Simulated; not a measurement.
Random displacements in ZrPbO₃

Method: DFT PBEsol, scalar-relativistic, plane waves, PAW. The runs took a 420 eV cutoff, a Γ-centred 6×6×6 mesh and Gaussian smearing (0.05 eV). Spin–orbit coupling is left out, which matters for the heavy elements here. No spin polarisation. Energies are free energies at this smearing, counted from the undisturbed cell; pressure is positive in compression.

The starting cell (relaxed at this level; it needn't be the usual structure):

```
Zr Pb O
1.0
     4.11598    0.00000    0.00000
     0.00000    2.93047    2.99744
     0.00000   -2.93047    2.99744
Zr Pb O
1 1 3
Direct
  0.50000 0.49226 0.49226
  0.00000 0.04978 0.04978
  0.50000 0.43817 0.97068
  0.50000 0.97068 0.43817
  0.00000 0.44211 0.44211
```

The atoms are displaced (Å, in the unstrained cell):

```
atom ux uy uz
 Zr1  -0.044   0.052   0.090
 Pb2  -0.061   0.092   0.033
  O3   0.043   0.087  -0.053
  O4   0.037  -0.035  -0.119
  O5   0.025  -0.196   0.049
```

Strain (Voigt, engineering shear): (0.0948, -0.0597, -0.0130, -0.0164, 0.0243, -0.0685).

(1) What are the energy change, the stress and the forces?

Results:

(1) ΔE = 291.6 meV/atom; stress (xx, yy, zz, yz, xz, xy; compression positive) (-9.74, 28.12, 14.65, 7.60, -0.93, 3.89) GPa; gap on the mesh 1.99 eV.
```tsv
atom	Fx (eV/Å)	Fy	Fz
Zr1	-0.59	-3.17	-6.71
Pb2	-0.06	0.15	0.23
O3	0.36	-2.93	2.31
O4	0.34	5.44	4.27
O5	-0.05	0.52	-0.10
```

Cost: 1 run of about 0.42 core-minutes, on Arm Neoverse V2 (shared hosts).